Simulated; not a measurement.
The system is TlI.

```
Tl I
1.0
     4.19800    0.00000    0.00000
     0.00000    4.19800    0.00000
     0.00000    0.00000    4.19800
Tl I
1 1
Cartesian
  0.0000 0.0000 0.0000
  2.0990 2.0990 2.0990
```

Base run:

- Program: an electronic-structure code
- Functional: HSE06
- Potentials or basis: all-electron PAW datasets made for the crystal
- Cutoff: 290 eV
- Density cutoff: 1160 eV
- k mesh: 4 × 4 × 4
- Occupations: fermi-dirac, width 0.05 eV
- Spin: no spin polarisation

Its results: band gap on the k mesh 2.25 eV, indirect (least direct gap 2.59 eV).

**Question.** The run is repeated on the same cell with these changes: functional from HSE06 to PBEsol; cutoff from 290 eV to 240 eV; density cutoff from 1160 eV to 960 eV. What comes out?

**Answer.** Band gap on the k mesh 1.59 eV, indirect (least direct gap 1.85 eV).

HSE06 gives the wider gap, since exact exchange removes part of the self-interaction.

Caveats: spin-orbit coupling is left out, which as a rule narrows the gap of such compounds by several tenths of an eV.

A k mesh can miss the band edges.

Not every run made on this cell is shown here.

Wall-clock times with 2 atoms in the input: PBEsol single point, 4.6 s on 2 threads of Intel Xeon at 2.5 GHz (Skylake/Cascade Lake); HSE06 single point, 2.2 min on one thread of AMD EPYC 7R43 (Zen 3). The times give a sense of scale, and aren't a controlled comparison. The hosts were shared, so the times are rough. The program was a development build.
